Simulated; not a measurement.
Space group Amm2 (No. 38). a = 3.558 Å, b = 4.480 Å, c = 5.927 Å, α = 90.00°, β = 90.00°, γ = 90.00°
```
atom site symmetry x y z
   Y    2a mm2  0.0000  0.5000  0.5034
  Ni    2b mm2  0.5000  0.5000  0.1138
   C    4e m..  0.5000  0.6532  0.8029
```

Equation of state of this YNiC2 structure (not necessarily the ground state), with shape and atoms relaxed at each volume where symmetry leaves them free. It has no gap at any of these volumes. These are results of DFT PBEsol, scalar-relativistic, plane waves, PAW, not measurements.

Plane waves to 420 eV, a k mesh through Γ of 12×12×12 on the computed 4-atom cell and Gaussian smearing (0.10 eV); no spin polarisation.

| V (Å³/atom) | E − E(largest V) (meV/atom) | P (GPa) |
| --- | --- | --- |
| 11.103 | 4.45 | 11.35 |
| 11.458 | -13.66 | 5.23 |
| 11.812 | -19.24 | 0.00 |
| 12.166 | -14.16 | -4.45 |
| 12.521 | 0.00 | -8.24 |

Task: Fit a third-order Birch–Murnaghan equation to E(V).

Result: V0 = 11.81 Å³/atom, B0 = 160 GPa, B0' = 4.4.

Cost: 4 of the runs behind this (inputs of 4 atoms) needed 5.7 to 11 min of wall time each, on one thread of Intel Xeon at 2.5 GHz (Skylake/Cascade Lake). The hosts were shared, so the times are rough. The program was a development build.
